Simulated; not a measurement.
AgI:

```
I Ag
1.0
     0.00000    3.08450    3.08450
     3.08450    0.00000    3.08450
     3.08450    3.08450    0.00000
I Ag
1 1
Cartesian
  3.0845 3.0845 3.0845
  0.0000 0.0000 0.0000
```

Measurements of this composition are mostly on another form, of space group No. 229.

Base run:

* Program: an electronic-structure code
* Functional: PBEsol
* Potentials or basis: all-electron LAPW, scalar-relativistic
* Cutoff: 196 eV (chosen from the basis error)
* Basis error allowed: 0.001 eV/atom
* k mesh: 8 × 8 × 8
* Occupations: fermi-dirac, width 0.05 eV
* Spin: no spin polarisation
* Hubbard terms: Ag d U = 4 eV

Its results: band gap on the k mesh 1.04 eV, indirect (least direct gap 2.15 eV); pressure -2.7 GPa.

Problem. After a change of settings the same cell gave: band gap on the k mesh 1.17 eV, indirect (least direct gap 2.16 eV); pressure -2.5 GPa. Which change was it?
A. hubbard terms from Ag d U = 4 eV to none
B. hubbard terms from Ag d U = 4 eV to Ag d U = 2 eV
C. hubbard terms from Ag d U = 4 eV to Ag d U = 6 eV

Solution. C.

Caveats: U is the effective U less J, on atomic orbitals that reach past the spheres; spin-orbit coupling is left out, which moves the levels of the heavy elements.

Run times: 5 timed runs behind this (inputs of 2 atoms) took 9.1 to 12 s of wall time each (median 12 s), on one thread of Arm Neoverse V1. Launch command: `dft run input.yaml --threads 1 --pin off --max-ram 3072MiB --backend cpu --events-out ev --progress --plain --runs-dir out`. The hosts were shared, so the times are rough. The program was a development build.
